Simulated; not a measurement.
**Run, ScPO$_{4}$**

Input file of the program:

```yaml
crystal:
  lattice:
    - [-3.262779, 3.262779, 2.874164]
    - [3.262779, -3.262779, 2.874164]
    - [3.262779, 3.262779, -2.874164]
  atoms:
    - { symbol: Sc, position: [0.875, 0.125, 0.75] }
    - { symbol: Sc, position: [0.125, 0.875, 0.25] }
    - { symbol: P, position: [0.625, 0.375, 0.25] }
    - { symbol: P, position: [0.375, 0.625, 0.75] }
    - { symbol: O, position: [0.6376, 0.2071, 0.4305] }
    - { symbol: O, position: [0.2071, 0.2766, 0.5695] }
    - { symbol: O, position: [0.2766, 0.2071, 0.0695] }
    - { symbol: O, position: [0.2071, 0.6376, 0.9305] }
    - { symbol: O, position: [0.3624, 0.7929, 0.5695] }
    - { symbol: O, position: [0.7929, 0.3624, 0.0695] }
    - { symbol: O, position: [0.7234, 0.7929, 0.9305] }
    - { symbol: O, position: [0.7929, 0.7234, 0.4305] }
  symmetry: { tolerance: 0.0003 }
kpoints:
  mp_grid: { grid: [6, 6, 6], shift: [0, 0, 0] }
  band_path:
    path:
      - [0.0, 0.0, 0.0]
      - [0.0, 0.0, 0.5]
      - [-0.5, 0.5, 0.5]
      - [0.0, 0.0, 0.0]
      - [0.44399377, 0.44399377, -0.44399377]
    npoints: 13
magnetization:
  spin_polarized: false
scf:
  occupations: { method: fermi_dirac }
  lower_state_search: "off"
  max_iter: 200
hamiltonian:
  pseudopotentials: { kind: paw }
  xc: pbesol
basis:
  ecutwfc: 420
  fft_grid_basis: typed
output:
  forces: true
  stress: true
  eigenvalues: true
  bader: true
  populations: true
  elf: true
  write_potential: true
  volumetric_format: npy
  dos:
    e_range: [-12, 8]
    de: 0.05
    projected: { site_lists: { O: [O], P: [P], Sc: [Sc] } }
checkpoint:
  read: saved_state
```

The run starts from an earlier solution of this cell. 

Excerpt of what it printed:

```
SCF iter   1: F=—  Δρ=7.35e-4  dr2=2.59e-4
SCF iter   2: F=—  Δρ=3.85e-4  dr2=7.40e-5
SCF iter   3: F=—  Δρ=1.23e-4  dr2=1.62e-5
SCF iter   4: F=—  Δρ=3.74e-5  dr2=6.27e-7
SCF iter   5: F=-10204.9393 eV  Δρ=6.65e-6  dr2=3.75e-8
Free energy (F): -10204.9393 eV
Harris-Foulkes:  -10204.9393 eV  (|F-HF|=6.82e-8)
Internal energy: -10204.9393 eV  (E = F + TS)
E sigma→0 (E₀):  -10204.9393 eV
Fermi energy:    9.7360 eV
--- Per-component energies (eV) ---
  E_band       = -365.9749
  E_kinetic    = 2109.7158
  E_local      = -4475.7441  (includes V_loc(G=0)·N_el)
  E_nonlocal   = 606.5825
  E_hartree    = 1534.9179
  E_xc         = -924.3229
  E_vxc        = -1143.2277  (∫ρ·V_xc dr)
  E_paw        = -4192.6082  (= ΣΔE_a)
  E_vpaw       = -533.1573  (= ΣTr[D̂ρ^β])
  E_aug_tail   = 0.0202  (compensation charges beyond the density's cutoff)
  E_ewald      = -4864.1330
  E_core_change = 0.6325  (= ΣΔE_core)
  E_smearing   =  0.0000  (= −TS)
--- Stress (GPa, compression-positive) ---
        6.6689       0.0000       0.0000
        0.0000       6.6689       0.0000
        0.0000       0.0000       7.6747
  P = ⅓ Tr σ = 7.0042 GPa (70.042 kbar)
```

Origin: a database entry at a rescaled volume.

Time and hardware: the run behind this (12 atoms in its input) took 1.7 min on one thread (processor not recorded). The program was a development build.
